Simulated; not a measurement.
# In2Au (Fm-3m): further runs, part 2 of 2

The steps go on from the part before.

## 5. Relaxation of cell and atoms, BLYP+D3(BJ)

input.yaml

```yaml
crystal:
  lattice:
    - [0.0, 3.251, 3.251]
    - [3.251, 0.0, 3.251]
    - [3.251, 3.251, 0.0]
  atoms:
    - { symbol: Au, position: [0.0, 0.0, 0.0] }
    - { symbol: In, position: [0.75, 0.75, 0.75] }
    - { symbol: In, position: [0.25, 0.25, 0.25] }
hamiltonian:
  xc: blyp
  pseudopotentials: { kind: paw }
  dispersion: d3bj
kpoints:
  mp_grid: { grid: [7, 7, 7] }
scf:
  occupations: { method: fermi_dirac, width: 0.05 }
output:
  forces: true
  stress: true
  eigenvalues: true
relax:
  f_tol: 0.01
  max_steps: 40
  cell: { stress_tol: 0.05 }
```

Potentials or basis: built-in PAW.

Launch:

```
> dft run input.yaml --threads 2 --pin off --max-ram 5632MiB --backend cpu --events-out ev --progress --plain --runs-dir out
```

Log:

```text
Warning: RAYON_NUM_THREADS=2 ignored (pool sized by the plan → 2); use --threads N
Engine: dft, x86_64-unknown-linux-gnu
Pseudopotentials: kind: paw
Pseudopotential: Au, paw, valence charge 19, recommended cutoff 420 eV (normal), Au.paw
Pseudopotential: In, paw, valence charge 13, recommended cutoff 420 eV (normal), In.paw
Functional definition: BLYP
  parameter beta = 0.0042
  parameter a = 0.04918
  parameter b = 0.132
  parameter c = 0.2533
  parameter d = 0.349
  exchange = b88_x(beta = beta)
  correlation = lyp_c(a = a, b = b, c = c, d = d)
Crystal: 3 atoms, lattice volume = 68.720 Å³
Basis set: ecut = 420 eV, 1363 PW (Γ), exchange–correlation on 64×64×64 points (8 copies of the dense FFT grid, shifted against one another)
Bands: 27, of which v1, the nominal top of the filled ones, is band 23 counted from 1 (22 counted from 0)
Symmetry: 48 space group operations
Space group: Fm-3m (ITA 225), of the structure as read, at distance tolerance 4.1e-5 Å
k-points: 20 of 343
Non-local potential: Au, projectors of the file, l = 0: 3, l = 1: 2, l = 2: 2, l = 3: 1
[... 85 lines left out ...]
  E_disp       = -2.792458  (pairwise vdW)
  E_core_change = -0.235971  (= ΣΔE_core)
  E_smearing   = -0.006803  (= −TS)
  E_closure    = -0.000000  (closes the sum)
  Σ components = -24407.152421   (vs F -24407.152421, Δ=0.00e0)
--- Forces (eV/Å), atoms counted from 1 ---
  atom   1  Au     0.00000000    -0.00000000     0.00000000
  atom   2  In    -0.00000000     0.00000000    -0.00000000
  atom   3  In     0.00000000    -0.00000000    -0.00000000
  max |Σ_I F_I| component: 6.48e-17 eV/Å
--- Stress (GPa, compression-positive) ---
        0.031160       0.000000       0.000000
        0.000000       0.031160       0.000000
        0.000000       0.000000       0.031160
  P = ⅓ Tr σ = 0.0312 GPa (0.312 kbar)
--- Band table (eV; the first three rows and the last of 20) ---
  k-point 0: bands = ["-93.8861", "-45.2534", "-45.2534", "-45.2534", "-2.5192", "-2.5192", "-2.3895", "-2.3895", "-2.3895", "-2.1633", "-2.1633", "-2.1633", "-2.0011", "-2.0011", "2.8322", "7.0272", "7.0272", "7.0272", "7.7843", "7.7843", "12.0294", "15.2879", "15.2879", "15.2879", "16.0217", "16.0217", "16.0217"]
  k-point 1: bands = ["-93.8861", "-45.2534", "-45.2534", "-45.2534", "-2.4941", "-2.4941", "-2.3879", "-2.3777", "-2.3777", "-2.1735", "-2.1735", "-2.1688", "-2.0283", "-2.0283", "3.0617", "6.8646", "7.0840", "7.0840", "7.7645", "7.7645", "11.6517", "13.5547", "14.5956", "14.5956", "15.8419", "16.3989", "16.3989"]
  k-point 2: bands = ["-93.8861", "-45.2535", "-45.2534", "-45.2534", "-2.4243", "-2.4243", "-2.3717", "-2.3447", "-2.3447", "-2.2027", "-2.2027", "-2.1952", "-2.1028", "-2.1028", "3.7161", "6.5343", "7.1969", "7.1969", "7.7450", "7.7450", "9.7999", "13.3306", "13.8097", "13.8097", "15.5775", "16.1793", "16.1793"]
  k-point 19: bands = ["-93.8861", "-45.2535", "-45.2535", "-45.2534", "-2.3996", "-2.3922", "-2.3823", "-2.3257", "-2.2685", "-2.2596", "-2.2303", "-2.1881", "-2.1565", "-2.1242", "5.9333", "6.1663", "7.1899", "7.4311", "7.5930", "7.8905", "8.4460", "8.8665", "10.8451", "14.6520", "16.5107", "17.2501", "18.7858"]
--- Relaxed structure (4 steps of the walk, 4 accepted, 1 SCFs on fresh bases) ---
  F+E_penalty+E_count = -24407.15242067 eV   max|allowed force component| = 1.234e-16 eV/Å   (the final SCF, on the basis selected at the relaxed cell)
  cell:  # Å, volume = 73.4864 Å³
    - [1.5087078128651786e-33, 3.324495353509477, 3.324495353509477]
    - [3.324495353509477, -4.2196049647416605e-35, 3.324495353509477]
    - [3.324495353509477, 3.324495353509477, 6.910598319614645e-34]
  atoms:
    - { symbol: Au, position: [-3.941696631733014e-34, 2.237484937334683e-34, 1.2923005395362122e-34] }
    - { symbol: In, position: [0.7500000000000001, 0.7500000000000001, 0.7500000000000001] }
    - { symbol: In, position: [0.25000000000000006, 0.25000000000000006, 0.25000000000000006] }
```

Run time: 9.9 s. Hardware: 2 threads of Intel Xeon Platinum 8259CL at 2.50GHz (Skylake/Cascade Lake), shared host; peak memory 0.44 GiB.

Results:

```
Free energy                            : -24407.1524 eV
Relaxed volume                         : 24.50 Å³/atom
Relaxed cell                           : a = 4.702 Å, b = 4.702 Å, c = 4.702 Å, α = 60.00°, β = 60.00°, γ = 60.00°
Space group after relaxing (to 0.05 Å) : Fm-3m (No. 225)
Energy gained by relaxing              : 22.3 meV/atom
Ionic steps                            : 5
Pressure after relaxing                : 0.0 GPa
Band gap on the k mesh                 : none (metal or under the smearing width)
```

The path:
```tsv
step	energy change (eV)	largest force (eV/Å)	volume (Å³)
1	0.0000	0.0000	68.72
2	-0.0403	0.0000	76.82
3	-0.0652	0.0000	73.97
4	-0.0658	0.0000	73.49
5	-0.0669	0.0000	73.49
```

Final structure:
```xyz
3
Lattice="0.0000 3.3245 3.3245 3.3245 0.0000 3.3245 3.3245 3.3245 0.0000" Properties=species:S:1:pos:R:3 pbc="T T T"
Au    0.0000    0.0000    0.0000
In    4.9867    4.9867    4.9867
In    1.6622    1.6622    1.6622
```

Caveat: the plane-wave basis is chosen anew once the cell has moved, so the energies of steps on either side of that aren't comparable; pairwise dispersion overbinds metals, which lowers pressure and volume; the PAW data sets come from PBE, with cores solved anew for the run's functional, which leaves a small shift of forces and pressure. Spin-orbit coupling is left out, which matters for the levels of Au.

## 6. Overview

| level | gap on the mesh (eV) | pressure (GPa) | relaxed volume (Å³/atom) |
| --- | --- | --- | --- |
| RPBE+D4 | none | 0.0 | 24.02 |
| revPBE+D3(BJ) | none | 0.0 | 23.59 |
| revPBE+D4 | none | 0.0 | 24.02 |
| BLYP+D3(BJ) | none | 0.0 | 24.50 |

Alike in all rows: task relaxation of cell and atoms; potentials or basis built-in PAW; no spin polarisation; cell relaxed; k mesh 7 × 7 × 7; cutoff (eV) 420; smearing fermi-dirac 0.05 eV.

Caveats: the plane-wave basis is chosen anew once the cell has moved, so the energies of steps on either side of that aren't comparable; pairwise dispersion overbinds metals, which lowers pressure and volume; the PAW data sets come from PBE, with cores solved anew for the run's functional, which leaves a small shift of forces and pressure.

Absolute energies hang on the potentials; compare differences alone.
